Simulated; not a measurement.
Relaxed bulk InGaAs₂:

```cif
data_structure
_symmetry_space_group_name_H-M 'P-4m2'
_symmetry_Int_Tables_number 115
_cell_length_a 4.2091
_cell_length_b 4.2091
_cell_length_c 5.9997
_cell_angle_alpha 90.000
_cell_angle_beta 90.000
_cell_angle_gamma 90.000
_cell_volume 106.29
loop_
_atom_site_label
_atom_site_type_symbol
_atom_site_symmetry_multiplicity
_atom_site_Wyckoff_symbol
_atom_site_fract_x
_atom_site_fract_y
_atom_site_fract_z
_atom_site_occupancy
In1 In 1 d 0.00000 0.00000 0.50000 1
Ga1 Ga 1 b 0.50000 0.50000 0.00000 1
As1 As 2 g 0.50000 0.00000 0.76927 1
```

Miller indices refer to the conventional cell of P-4m2 (No. 115), a = 4.209 Å, b = 4.209 Å, c = 6.000 Å, α = 90.00°, β = 90.00°, γ = 90.00°.

The (001) slab of 9 planes, 12.0 Å thick with 15 Å of vacuum as cut; outer planes In (top) and In (bottom).

The calculation used DFT PBE, scalar-relativistic, plane waves, PAW. Settings: cutoff 420 eV, Γ-centred mesh 8×8×1 on the computed 9-atom cell, Gaussian smearing of 0.10 eV; no spin polarisation. The cell repeats along c with a dipole correction in the vacuum.

The slab isn't stoichiometric (In3Ga2As4), so its surface energy depends on the chemical potentials; it is given with the excess atoms taken from the element's standard state, a limit at which the compound may itself be unstable, so the figure can be too low.

Results for the relaxed slab:

* Surface energy with the excess atoms taken from the elements: 1.02 J/m²
* Work function: 4.52 eV

Relaxation lowers the energy by 0.042 J/m² a face; the largest move is 0.153 Å.

| plane (bottom to top) | atoms | spacing to next, bulk (Å) | relaxed (Å) | change (%) |
| --- | --- | --- | --- | --- |
| 1 | In | 1.616 | 1.770 | +9.5 |
| 2 | As | 1.384 | 1.375 | -0.6 |
| 3 | Ga | 1.384 | 1.393 | +0.6 |
| 4 | As | 1.616 | 1.615 | 0.0 |
| 5 | In | 1.616 | 1.615 | 0.0 |
| 6 | As | 1.384 | 1.393 | +0.6 |
| 7 | Ga | 1.384 | 1.375 | -0.6 |
| 8 | As | 1.616 | 1.770 | +9.5 |
| 9 | In |  |  |  |

Time and hardware: 7 of the runs behind this took 16 s to 3.9 min of wall time each (median 31 s), on one thread of various Arm Neoverse and Intel Xeon processors (where recorded). Of these: PBE single point (2 runs, 4 to 9 atoms), 20 to 79 s each; PBE cell relaxation (4 atoms), 80 s; PBE relaxation (9 atoms), 3.9 min. Launch command of the longest: `dft run input.yaml --threads 1 --pin off --max-ram 2560MiB --backend cpu --events-out ev --progress --plain --runs-dir out`. Each time covers all that its run computed. Some hosts were shared, so the times are rough. The program was a development build.
